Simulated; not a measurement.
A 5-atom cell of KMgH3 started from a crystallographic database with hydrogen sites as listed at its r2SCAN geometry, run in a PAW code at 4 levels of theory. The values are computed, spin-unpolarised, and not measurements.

The LDA input:
```yaml
crystal:
  lattice:
    - [3.9919940768, 0.0, 0.0]
    - [0.0, 3.9919940768, 0.0]
    - [0.0, 0.0, 3.9919940768]
  atoms:
    - { symbol: K, position: [0.0, 0.0, 0.0] }
    - { symbol: Mg, position: [0.5, 0.5, 0.5] }
    - { symbol: H, position: [0.0, 0.5, 0.5] }
    - { symbol: H, position: [0.5, 0.0, 0.5] }
    - { symbol: H, position: [0.5, 0.5, 0.0] }
kpoints:
  mp_grid: { grid: [6, 6, 6] }
  band_path:
    path:
      - [0.0, 0.0, 0.0]
      - [0.0, 0.5, 0.0]
      - [0.5, 0.5, 0.0]
      - [0.5, 0.5, 0.5]
      - [0.0, 0.0, 0.5]
    npoints: 1
hamiltonian:
  xc: lda
scf:
  occupations: { method: fixed }
  n_extra_bands: 5
output:
  forces: true
  stress: true
  eigenvalues: true
  write_density: true
  write_potential: true
  elf: true
  volumetric_format: npy
```

Main results, then, where recorded, the levels near the gap in eV from the Fermi energy (columns number the bands from 0), one row a point of the path (Γ, X, M, R, X):
```
Crystal: 5 atoms, lattice volume = 63.616 Å³
Symmetry: 48 space group operations
Space group: Pm-3m (ITA 221)
```
```
Basis set: ecut = 420 eV, 1237 PW (Γ)
k-points: 20 of 216
SCF converged after 6 iterations
Free energy (F): -3446.310721 eV
Fermi energy:    3.151543 eV
--- Stress (GPa, compression-positive) ---
       -2.185459       0.000000       0.000000
        0.000000      -2.185459       0.000000
        0.000000       0.000000      -2.185459
  P = ⅓ Tr σ = -2.1855 GPa (-21.855 kbar)
```
```tsv
band_6	band_7	band_8	band_9	band_10	band_11	band_12	band_13
-12.399	-12.399	-5.710	-0.514	-0.514	5.578	5.578	5.578
-12.375	-12.375	-3.963	-2.925	0.000	5.096	5.096	5.542
-12.611	-12.353	-3.071	-2.007	-2.007	3.278	6.156	6.614
-12.555	-12.555	-2.203	-2.203	-2.203	2.137	5.430	5.430
-12.375	-12.375	-3.963	-2.925	0.000	5.096	5.096	5.542
```

With LDA the valence top lies at X and the conduction bottom at R, 2.14 eV higher; the smallest vertical gap, at R, is 4.34 eV.

Question: In the first input these blocks are replaced (the band path and keys that only write files left aside):
```yaml
hamiltonian:
  xc: r2scan
```
What comes out?

Answer:
```
Basis set: ecut = 500 eV, 1575 PW (Γ)
k-points: 20 of 216
SCF converged after 6 iterations
Free energy (F): -3518.519326 eV
Fermi energy:    2.903735 eV
--- Stress (GPa, compression-positive) ---
       -0.005933       0.000000       0.000000
        0.000000      -0.005933       0.000000
        0.000000       0.000000      -0.005933
  P = ⅓ Tr σ = -0.0059 GPa (-0.059 kbar)
```
```tsv
band_6	band_7	band_8	band_9	band_10	band_11	band_12	band_13
-12.704	-12.704	-5.533	-0.446	-0.446	6.588	6.588	6.588
-12.682	-12.682	-3.814	-2.737	0.000	6.113	6.113	6.547
-12.899	-12.662	-2.861	-1.921	-1.921	4.290	7.089	7.656
-12.846	-12.846	-2.099	-2.099	-2.099	3.200	6.410	6.410
-12.682	-12.682	-3.814	-2.737	0.000	6.113	6.113	6.547
```
With r2SCAN the valence top lies at X and the conduction bottom at R, 3.20 eV higher; the smallest vertical gap, at R, is 5.30 eV. The mean stress is close to zero (-0.01 GPa).

PBE0. Against the first input these blocks differ (the band path and keys that only write files left aside):
```yaml
kpoints:
  mp_grid: { grid: [4, 4, 4] }
hamiltonian:
  xc: pbe0
```

```
Basis set: ecut = 420 eV, 1237 PW (Γ)
k-points: 10 of 64
Exchange kernel: α = 0.2500, full range, Wigner–Seitz truncation, v(0) = 8738.6155 eV·Å³, q-mesh 4×4×4
hybrid outer 1: dexx = +4.705e-3 eV, tail = 4.97e-5 eV
hybrid outer 2: dexx = +2.500e-7 eV, tail = 2.77e-8 eV, Δε = 3.27e-3 eV
hybrid SCF converged: 2 outer / 10 inner (+2 warm-up)
Free energy (F): -3512.328566 eV
Fermi energy:    2.153107 eV
--- Stress (GPa, compression-positive) ---
        0.204684       0.000000       0.000000
        0.000000       0.204684       0.000000
        0.000000       0.000000       0.204684
  P = ⅓ Tr σ = 0.2047 GPa (2.047 kbar)
```
```tsv
band_6	band_7	band_8	band_9	band_10	band_11	band_12	band_13
-13.369	-13.369	-6.125	-0.499	-0.499	7.807	7.807	7.807
-13.347	-13.347	-4.239	-3.048	0.000	7.398	7.398	7.931
-13.582	-13.325	-3.170	-2.146	-2.146	5.463	8.401	9.055
-13.518	-13.518	-2.325	-2.325	-2.325	4.284	7.621	7.621
-13.347	-13.347	-4.239	-3.048	0.000	7.398	7.398	7.931
```

PBE0 gives an indirect gap of 4.28 eV, from X to R; the least direct gap is 6.61 eV at R. The mean stress, +0.2 GPa, is small, and the program warns that its thresholds are loose for a hybrid's stress.

r2SCAN0. Against the first input these blocks differ (the band path and keys that only write files left aside):
```yaml
kpoints:
  mp_grid: { grid: [4, 4, 4] }
hamiltonian:
  xc: r2scan0
```

```
Basis set: ecut = 500 eV, 1575 PW (Γ)
k-points: 10 of 64
Exchange kernel: α = 0.2500, full range, Wigner–Seitz truncation, v(0) = 8738.6155 eV·Å³, q-mesh 4×4×4
hybrid outer 1: dexx = +1.548e-3 eV, tail = 1.82e-5 eV
hybrid outer 2: dexx = +6.584e-8 eV, tail = 1.98e-8 eV, Δε = 2.22e-3 eV
hybrid SCF converged: 2 outer / 10 inner (+3 warm-up)
Free energy (F): -3518.246849 eV
Fermi energy:    1.955400 eV
--- Stress (GPa, compression-positive) ---
       -0.328548       0.000000       0.000000
        0.000000      -0.328548       0.000000
        0.000000       0.000000      -0.328548
  P = ⅓ Tr σ = -0.3285 GPa (-3.285 kbar)
```
```tsv
band_6	band_7	band_8	band_9	band_10	band_11	band_12	band_13
-13.599	-13.599	-6.116	-0.490	-0.490	8.230	8.230	8.230
-13.577	-13.577	-4.217	-3.021	0.000	7.814	7.814	8.286
-13.811	-13.556	-3.125	-2.137	-2.137	5.827	8.848	9.485
-13.746	-13.746	-2.318	-2.318	-2.318	4.738	8.002	8.002
-13.577	-13.577	-4.217	-3.021	0.000	7.814	7.814	8.286
```

r2SCAN0 gives an indirect gap of 4.74 eV, from X to R; the least direct gap is 7.06 eV at R. The mean stress, -0.3 GPa, is small, and the program warns that its thresholds are loose for a hybrid's stress.

The hybrids run on coarser meshes, which limits their stresses and small splittings of levels.

Totals of different functionals can't be compared.

Wall times with 5 atoms in the input: LDA single point, 0.75 s on 2 threads; PBE band structure, 1.2 s on 2 threads; PBE relaxation, 1.2 s on 2 threads; r2SCAN single point, 1.5 s on 2 threads; r2SCAN relaxation, 4.3 s on 2 threads; PBE0 single point, 7.4 s on one NVIDIA H100 GPU, with 2 threads; r2SCAN0 single point, 13 s on one NVIDIA H100 GPU, with 2 threads. They ran on 2 threads of AMD EPYC 7R13 (Zen 3), plus one NVIDIA H100 GPU for 2 of the runs. Each time covers all that its run computed. The hosts were shared with other jobs. The program was a development build.
